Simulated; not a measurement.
A series in volume scale on C

Periodic Kohn-Sham DFT of a crystal at fixed atoms, scaled to volume_scale times the given cell; pressure positive in compression, energy less spherical unpolarised free atoms, largest_vzz the field gradient of largest size among the nuclei. The results are calculated, by an electronic-structure code.

The cell before it is scaled or strained (space group Fd-3m, No. 227):
```
C
1.0
      0.0000     1.7834     1.7834
      1.7834     0.0000     1.7834
      1.7834     1.7834     0.0000
C
2
Direct
  0.50000 0.50000 0.50000
  0.75000 0.75000 0.75000
```

Settings of every row: method frozen-core PAW; functional PBE; relativity scalar; k mesh 16x16x16; filling fermi-dirac; smearing width 0.03 eV; wave cutoff 420 eV; paw set soft_2.

Atom start moment: 0 on all atoms.

| row | volume scale | V (Å³/atom) | pressure (GPa) |
| --- | --- | --- | --- |
| 1 | 0.9405 | 5.335 | 31.91 |
| 2 | 0.97 | 5.502 | ? |
| 3 | 1 | 5.672 | 1.752 |
| 4 | 1.03 | 5.842 | -10.541 |
| 5 | 1.06 | 6.012 | -21.226 |

Question: what pressure should row 2 give?

Worked fit of pressure. Take u = (V_r/V)^(2/3) − 1 with V_r = 5.757 Å³ an atom, which is twice the finite (Eulerian) strain; such expansions in the strain, on which the Birch-Murnaghan equation of state is built, carry the rest volume and the bulk modulus. The shown rows have u = 0.05206, 0.00997, -0.00972, -0.02848. Least squares give pressure = −4.617 + 624.957 × u + 1472.36 × u² GPa; a straight line predicts inner rows, each left out in turn, worse (root mean square 1.5 against 0.023 GPa). The rows lie off it by 0.001, -0.008, 0.011, -0.004 (root mean square 0.0071 GPa). The pressure vanishes at u = 0.0073, or V = 5.695 Å³ an atom, and there the bulk modulus at fixed shape and fractions is B = −V dP/dV = (2/3)(1 + u) dP/du = 434 GPa. The withheld row has u = 0.03066, so the fit gives −4.617 + 624.957 × (0.03066) + 1472.36 × (0.03066)² = 15.928 GPa.

The calculation gave 15.908 GPa. The fit lies 0.020 GPa (0.038 % of the column's range) above it; its largest miss of a shown row is 0.011 GPa.

Cost: 5 timed runs behind this (inputs of 2 atoms) needed 1.2 to 18 s of wall time each (median 1.2 s), on one thread (processor not recorded). The program was a development build.
